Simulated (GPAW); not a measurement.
AsRu, 8 atoms in the cell. The structure is orthorhombic, space group Pnma (No. 62). Conventional cell: a = 5.732 Å, b = 3.343 Å, c = 6.369 Å, α = 90.00°, β = 90.00°, γ = 90.00°. Ru (site symmetry m) is surrounded by 6 As at 2.44 to 2.60 Å. As (site symmetry m) is surrounded by 6 Ru at 2.44 to 2.60 Å. The cell is a database's computed one.

* Program: GPAW 26.7.0
* Task: single point
* Functional: PBEsol
* Potentials or basis: PAW data sets generated in the run's folder for this functional
* Cutoff: 600 eV
* Basis: pw
* k mesh: 5 × 8 × 4
* Occupations: fermi-dirac, width 0.05 eV
* Spin: no spin polarisation
* Maxiter: 150

Potentials or basis: PAW data sets generated in the run's folder for this functional, pw.

Command:

```sh
$ gpaw-setup -f PBEsol As Ru
$ OMP_NUM_THREADS=1 python run.py
```

Hardware: 1 thread of Arm Neoverse V1, on a shared host.

**Question.** How long does it take, and how much memory?

**Answer.** It took 11 min on 1 thread of Arm Neoverse V1 (shared host), peak memory 0.66 GiB. Counts: scf iterations 13, plane waves 4093, bands 71, k points 82.
